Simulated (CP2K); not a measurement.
# AlNi3 (Pm-3m) in CP2K: reference runs

Reference runs on AlNi3: the cell as given and a disturbed copy.

All numbers are computed with CP2K 2026.2; they aren't measurements. Logs are shortened: lines on timing, memory, paths and dates and some standing lists are left out, and cuts for length are marked.

### Step 1. Starting point

Symmetry: Pm-3m, No. 221, cubic system. The conventional cell has a = 3.523 Å, b = 3.523 Å, c = 3.523 Å, α = 90.00°, β = 90.00°, γ = 90.00°. Ni (site symmetry 4/mmm) is surrounded by 8 Ni at 2.49 Å and 4 Al at 2.49 Å. Around Al (site symmetry m-3m) lie 12 Ni at 2.49 Å.

The cell is a database's computed one.

### Step 2. Single point, PBE, collinear spin, ferromagnetic start

Contents of alni3_scf.inp:

```
&GLOBAL
  PROJECT alni3_scf
  RUN_TYPE ENERGY_FORCE
  PRINT_LEVEL LOW
&END GLOBAL
&FORCE_EVAL
  METHOD QS
  STRESS_TENSOR ANALYTICAL
  &DFT
    BASIS_SET_FILE_NAME BASIS_MOLOPT_UCL
    BASIS_SET_FILE_NAME BASIS_MOLOPT_UZH
    POTENTIAL_FILE_NAME GTH_POTENTIALS
    UKS T
    MULTIPLICITY 4
    &MGRID
      CUTOFF 600
      REL_CUTOFF 60
      NGRIDS 5
    &END MGRID
    &QS
      METHOD GPW
      EPS_DEFAULT 1.0E-10
    &END QS
    &KPOINTS
      SCHEME MONKHORST-PACK 8 8 8
      GAMMA_CENTERED T
      SYMMETRY T
      SYMMETRY_BACKEND SPGLIB
    &END KPOINTS
    &SCF
      SCF_GUESS ATOMIC
      EPS_SCF 1.0E-6
      MAX_SCF 150
      ADDED_MOS 23 26
      CHOLESKY OFF
      EPS_EIGVAL 1.0E-7
      &DIAGONALIZATION ON
        ALGORITHM STANDARD
      &END DIAGONALIZATION
      &MIXING ON
        METHOD PULAY_MIXING
        ALPHA 0.4
        BETA 1.5
        NBUFFER 6
      &END MIXING
      &SMEAR ON
        METHOD FERMI_DIRAC
        ELECTRONIC_TEMPERATURE 580.23
      &END SMEAR
    &END SCF
    &XC
      &XC_FUNCTIONAL PBE
      &END XC_FUNCTIONAL
    &END XC
    &PRINT
      &KPOINTS ON
      &END KPOINTS
      &MULLIKEN ON
      &END MULLIKEN
      &MO ON
        ENERGIES T
        OCCUPATION_NUMBERS T
        &EACH
          QS_SCF 0
        &END EACH
        ADD_LAST NUMERIC
      &END MO
      &LOWDIN ON
      &END LOWDIN
      &HIRSHFELD ON
        SHAPE_FUNCTION DENSITY
      &END HIRSHFELD
      &E_DENSITY_CUBE ON
        STRIDE 2
      &END E_DENSITY_CUBE
      &V_HARTREE_CUBE ON
        STRIDE 2
      &END V_HARTREE_CUBE
      &ELF_CUBE ON
        STRIDE 2
      &END ELF_CUBE
    &END PRINT
  &END DFT
  &SUBSYS
    &CELL
      ABC 3.5230547267 3.5230547267 3.5230547267
      ALPHA_BETA_GAMMA 90.0000000000 90.0000000000 90.0000000000
      PERIODIC XYZ
    &END CELL
    &COORD
      Ni  1.7615273633 1.7615273633 0.0000000000
      Ni  1.7615273633 0.0000000000 1.7615273633
      Ni  0.0000000000 1.7615273633 1.7615273633
      Al  0.0000000000 0.0000000000 0.0000000000
    &END COORD
    &KIND Ni
      BASIS_SET TZVP-MOLOPT-SR-GTH-q18
      POTENTIAL GTH-PBE-q18
      MAGNETIZATION 1.0
    &END KIND
    &KIND Al
      BASIS_SET TZVP-MOLOPT-PBE-GTH-q3
      POTENTIAL GTH-PBE-q3
      POTENTIAL_FILE_NAME POTENTIAL_UZH
    &END KIND
    &PRINT
      &ATOMIC_COORDINATES ON
      &END ATOMIC_COORDINATES
      &CELL ON
      &END CELL
    &END PRINT
  &END SUBSYS
  &PRINT
    &FORCES ON
    &END FORCES
    &STRESS_TENSOR ON
    &END STRESS_TENSOR
  &END PRINT
&END FORCE_EVAL
```

Potentials or basis: GTH_POTENTIALS Ni GTH-PBE-q18; POTENTIAL_UZH Al GTH-PBE-q3; TZVP-MOLOPT-SR-GTH, TZVP-MOLOPT-PBE-GTH basis.

Launch:

```
> OMP_NUM_THREADS=1 mpirun -n 2 cp2k.psmp -i alni3_scf.inp -o alni3_scf.out
```

alni3_scf.out:

```text

 CP2K| version string:                                       CP2K version 2026.2
 CP2K| Input file name                                             alni3_scf.inp

 GLOBAL| Force Environment number                                              1
 GLOBAL| Basis set file name                                    BASIS_MOLOPT_UCL
 GLOBAL| Potential file name                                      GTH_POTENTIALS
 GLOBAL| MM Potential file name                                     MM_POTENTIAL
 GLOBAL| Coordinate file name                                      __STD_INPUT__
 GLOBAL| Method name                                                        CP2K
 GLOBAL| Project name                                                  alni3_scf
 GLOBAL| Run type                                                   ENERGY_FORCE
 GLOBAL| FFT library                                                       FFTW3
 GLOBAL| Diagonalization library                                       ScaLAPACK
 GLOBAL| Cholesky decomposition library                                ScaLAPACK
 GLOBAL| DGEMM library                                                      BLAS
 GLOBAL| Direct generalized diagonalization requested                          F
 GLOBAL| Matrix multiplication library                                 ScaLAPACK
 GLOBAL| Global print level                                                  LOW
 GLOBAL| Total number of message passing processes                             2
 GLOBAL| Number of threads for this process                                    1
 GLOBAL| CPU model name                          AMD EPYC 9R45 96-Core Processor

 CELL| Volume [angstrom^3]:                                            43.727854
 CELL| Vector a [angstrom]:       3.523     0.000     0.000   |a| =     3.523055
 CELL| Vector b [angstrom]:       0.000     3.523     0.000   |b| =     3.523055
 CELL| Vector c [angstrom]:       0.000     0.000     3.523   |c| =     3.523055
 CELL| Angle (b,c), alpha [degree]:                                    90.000000
 CELL| Angle (a,c), beta  [degree]:                                    90.000000
 CELL| Angle (a,b), gamma [degree]:                                    90.000000
 CELL| Numerically orthorhombic:                                             YES
 CELL| Periodicity                                                           XYZ

 CELL_REF| Volume [angstrom^3]:                                        43.727854
 CELL_REF| Vector a [angstrom     3.523     0.000     0.000   |a| =     3.523055
 CELL_REF| Vector b [angstrom     0.000     3.523     0.000   |b| =     3.523055
 CELL_REF| Vector c [angstrom     0.000     0.000     3.523   |c| =     3.523055
 CELL_REF| Angle (b,c), alpha [degree]:                                90.000000
 CELL_REF| Angle (a,c), beta  [degree]:                                90.000000
 CELL_REF| Angle (a,b), gamma [degree]:                                90.000000
 CELL_REF| Numerically orthorhombic:                                         YES
 CELL_REF| Periodicity                                                       XYZ

[... 8 lines left out ...]
 TOTAL NUMBERS AND MAXIMUM NUMBERS

  Total number of            - Atomic kinds:                                   2
                             - Atoms:                                          4
                             - Shell sets:                                     4
                             - Shells:                                        40
                             - Primitive Cartesian functions:                 22
                             - Cartesian basis functions:                    141
                             - Spherical basis functions:                    122

  Maximum angular momentum of- Orbital basis functions:                        3
                             - Local part of the GTH pseudopotential:          2
                             - Non-local part of the GTH pseudopotential:      3

 MODULE QUICKSTEP: ATOMIC COORDINATES IN ANGSTROM

   Atom Kind Element         X             Y             Z       Z(eff)     Mass
      1    1 Ni   28      1.761527      1.761527      0.000000  18.0000  58.6934
      2    1 Ni   28      1.761527      0.000000      1.761527  18.0000  58.6934
      3    1 Ni   28      0.000000      1.761527      1.761527  18.0000  58.6934
      4    2 Al   13      0.000000      0.000000      0.000000   3.0000  26.9815

 SCF PARAMETERS         Density guess:                                    ATOMIC
                        --------------------------------------------------------
                        max_scf:                                             150
                        max_scf_history:                                       0
                        max_diis:                                              4
[... 5 lines left out ...]
                        --------------------------------------------------------
                        level_shift [a.u.]:                             0.000000
                        added MOs                                        23   26
                        --------------------------------------------------------
                        Mixing method:                              PULAY_MIXING
                                                charge density mixing in g-space
[... 84 lines left out ...]
     6 Pulay/Diag. 0.40E+00    3.9     0.00776855      -510.0623167973  1.66E-01
     7 Pulay/Diag. 0.40E+00    3.8     0.00251496      -510.0664914926 -4.17E-03
     8 Pulay/Diag. 0.40E+00    3.9     0.00099001      -510.0857674410 -1.93E-02
     9 Pulay/Diag. 0.40E+00    4.1     0.00039259      -510.0640231874  2.17E-02
    10 Pulay/Diag. 0.40E+00    4.4     0.00018292      -510.0675268381 -3.50E-03
    11 Pulay/Diag. 0.40E+00    4.2     0.00008561      -510.0691430126 -1.62E-03
    12 Pulay/Diag. 0.40E+00    4.1     0.00004284      -510.0706394034 -1.50E-03
    13 Pulay/Diag. 0.40E+00    4.1     0.00003975      -510.0712811169 -6.42E-04
    14 Pulay/Diag. 0.40E+00    4.1     0.00005047      -510.0685091601  2.77E-03
    15 Pulay/Diag. 0.40E+00    4.0     0.00000276      -510.0651066336  3.40E-03
    16 Pulay/Diag. 0.40E+00    3.9     0.00000122      -510.0651759412 -6.93E-05
    17 Pulay/Diag. 0.40E+00    3.7     0.00000198      -510.0651147784  6.12E-05
    18 Pulay/Diag. 0.40E+00    3.8     0.00000167      -510.0650829833  3.18E-05
    19 Pulay/Diag. 0.40E+00    4.3     0.00000062      -510.0650827427  2.41E-07

  *** SCF run converged in    19 steps ***

  Electronic density on regular grids:        -56.9999999933        0.0000000067
  Core density on regular grids:               56.9999999983       -0.0000000017
  Total charge density on r-space grids:        0.0000000050
  Total charge density g-space grids:           0.0000000050

  Overlap energy of the core charge distribution:               0.00000000000002
  Self energy of the core charge distribution:               -789.05931009716335
  Core Hamiltonian energy:                                    220.67395581624797
  Hartree energy:                                             110.07514668084282
  Exchange-correlation energy:                                -51.75393615285941
  Electronic entropic energy:                                  -0.00093898694561
  Fermi energy:                                                 0.44804248392098

  Total energy:                                              -510.06508274268305
  Total energy (extrapolated to T->0):                       -510.06461324921025

 MO| ALPHA EIGENVALUES AND OCCUPATION NUMBERS FOR K POINT 1
 MO|
 MO|  Index      Eigenvalue [a.u.]        Eigenvalue [eV]             Occupation
 MO|      1              -3.438729             -93.572567               1.000000
 MO|      2              -3.438565             -93.568120               1.000000
 MO|      3              -3.438565             -93.568117               1.000000
 MO|      4              -1.848035             -50.287599               1.000000
 MO|      5              -1.846526             -50.246534               1.000000
 MO|      6              -1.846526             -50.246533               1.000000
[... 812 lines left out ...]
 MO|     52               1.631015              44.382185               0.000000
 MO|     53               1.669053              45.417242               0.000000
 MO| Sum:                                                              28.283195
 MO| E(Fermi):            0.448042 a.u.         12.191856 eV

 [... the levels of further k-points ...]

  Integrated spin density:                                          0.7672295670
  Integrated absolute spin density:                                 0.9808497719

 The sum of alpha and beta density is written in Cube    file format to the file:

 alni3_scf-ELECTRON_DENSITY-1_0.cube

 The spin density is written in Cube    file format to the file:

 alni3_scf-SPIN_DENSITY-1_0.cube

 !-----------------------------------------------------------------------------!
                     Mulliken Population Analysis

 #  Atom  Element  Kind  Atomic population (alpha,beta) Net charge  Spin moment
       1     Ni       1         9.259992     8.992518    -0.252511     0.267474
       2     Ni       1         9.259993     8.992518    -0.252510     0.267475
       3     Ni       1         9.259992     8.992518    -0.252511     0.267474
       4     Al       2         1.103637     1.138831     0.757532    -0.035193
 # Total charge and spin       28.883615    28.116385    -0.000000     0.767230

 !-----------------------------------------------------------------------------!

 !-----------------------------------------------------------------------------!
                           Hirshfeld Charges

  #Atom  Element  Kind  Ref Charge     Population       Spin moment  Net charge
      1       Ni     1      18.000    9.153   8.888            0.265     -0.042
      2       Ni     1      18.000    9.153   8.888            0.265     -0.042
      3       Ni     1      18.000    9.153   8.888            0.265     -0.042
      4       Al     2       3.000    1.424   1.452           -0.028      0.125

  Total Charge                                                           -0.000
 !-----------------------------------------------------------------------------!

 LOWDIN POPULATION ANALYSIS

 #  Atom  Element  Kind  Atomic population (alpha,beta) Net charge  Spin moment
       1     Ni       1         9.294788     9.013874    -0.308662     0.280914
       2     Ni       1         9.277386     8.982290    -0.259676     0.295096
       3     Ni       1         9.215667     8.992301    -0.207968     0.223366
       4     Al       2         1.095774     1.127920     0.776306    -0.032146
 # Total charge and spin       28.883615    28.116385    -0.000000     0.767230

               ----- ELF is computed on the real space grid -----

 ELF is written in Cube    file format to the file:

 alni3_scf-ELF_S1-1_0.cube

 ELF is written in Cube    file format to the file:

 alni3_scf-ELF_S2-1_0.cube

 ENERGY| Total FORCE_EVAL ( QS ) energy [hartree]           -510.065095183302219

 FORCES| Atomic forces [hartree/bohr]
 FORCES|   Atom     x               y               z               |f|
 FORCES|      1 -2.24737145E-08 -2.24783527E-08  2.23292683E-08   3.88450822E-08
 FORCES|      2 -2.24717894E-08  2.23427166E-08 -2.24619227E-08   3.88421971E-08
 FORCES|      3  2.23383067E-08 -2.24764155E-08 -2.24631750E-08   3.88430616E-08
 FORCES|      4  8.22272875E-11  8.70912905E-11  7.08691836E-11   1.39171336E-10
 FORCES| Sum    -2.25249699E-08 -2.25249603E-08 -2.25249602E-08
 FORCES| Total atomic force                                       3.90143811E-08

 STRESS| Analytical stress tensor [bar]
 STRESS|                        x                   y                   z
 STRESS|      x        7.76821924647E+04  -6.69681214371E-03  -6.69634061042E-03
 STRESS|      y       -6.69681214371E-03   7.76821577209E+04  -6.69637234625E-03
 STRESS|      z       -6.69634061042E-03  -6.69637234625E-03   7.76821876814E+04
 STRESS| 1/3 Trace                                             7.76821792890E+04
 STRESS| Determinant                                           4.68774740621E+14

 STRESS| Eigenvectors and eigenvalues of the analytical stress tensor [bar]
 STRESS|                        1                   2                   3
 STRESS| Eigenvalues   7.76821545904E+04   7.76821860147E+04   7.76821972618E+04
 STRESS|      x           0.209190314876      0.510196653883      0.834229456762
 STRESS|      y           0.949330793711     -0.310574012968     -0.048112644709
 STRESS|      z           0.234543079783      0.802024411621     -0.549314469944
```

Wall time 91 s (2 MPI ranks of AMD EPYC 9R45 (Zen 5), shared host).

What came out:

- Free energy: -13879.5771 eV
- Pressure: 7.8 GPa
- Net moment: 0.77 μB per cell
- Absolute moment: 0.98 μB per cell
- Site moments: Ni +0.27; Al -0.04 μB
- Mulliken charges: Ni -0.25; Al +0.76 e
- Hirshfeld charges: Ni -0.04; Al +0.12 e

Caveat: Mulliken charges move with the basis; the basis of atomic orbitals isn't converged, which shifts pressures, moduli and gaps.

[end of part 1 of 2]
